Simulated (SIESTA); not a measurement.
SnPt:

```
Pt Sn
1.0
     4.10140    0.00000    0.00000
    -2.05070    3.55192    0.00000
     0.00000    0.00000    5.44050
Pt Sn
2 2
Direct
  0.00000 0.00000 0.50000
  0.00000 0.00000 0.00000
  0.66667 0.33333 0.75000
  0.33333 0.66667 0.25000
```

```yaml
Program: SIESTA 5.4.2
Task: relaxation of cell and atoms
Functional: PBE
Potentials_or_basis: PseudoDojo 0.4 standard (PBE files)
Basis: DZP (energy shift 0.003 Ry; two zetas on semicore shells)
Grid_cutoff: 800 Ry
Energy_shift: 0.003 Ry
k_mesh: 6 × 6 × 4
Occupations: fermi-dirac, width 0.05 eV
Spin: no spin polarisation
```

At the start: pressure 9.9 GPa; volume 19.81 Å³/atom.

Problem. How do energy, volume and symmetry change on relaxing?

Solution. Over 7 steps the energy falls by 39.6 meV/atom and the volume is 21.20 Å³/atom (+7.0 %); space group P6_3/mmc (No. 194, to 0.05 Å).

Step by step:
```csv
step,energy change (eV),largest force (eV/Å),pressure (GPa),volume (Å³)
1,0.0000,0.0000,9.85,79.26
2,-0.0525,0.0000,7.86,80.21
3,-0.1530,0.0001,0.63,84.28
4,-0.1391,0.0000,2.91,82.83
5,-0.1547,0.0000,1.40,83.89
6,-0.1584,0.0000,0.11,84.71
7,-0.1584,0.0000,0.00,84.78
```

Final structure:
```
Pt Sn
1.0
     4.20976   -0.00006    0.00000
    -2.10493    3.64573    0.00000
     0.00000    0.00000    5.52418
Pt Sn
2 2
Direct
  0.00000 0.00000 0.50000
  0.00000 0.00000 0.00000
  0.66667 0.33333 0.75000
  0.33333 0.66667 0.25000
```

Caveat: short orbitals over semicore shells can move pressures by several GPa; the basis of atomic orbitals isn't converged, which shifts pressures, moduli and gaps.

Cost: the PBE cell relaxation behind this (4 atoms in its input) needed 16 min on one thread of AMD EPYC 7R43 (Zen 3). Launch command: `siesta < SnPt.fdf > SnPt.out 2>&1`. The host was shared with other jobs, which can slow a run.
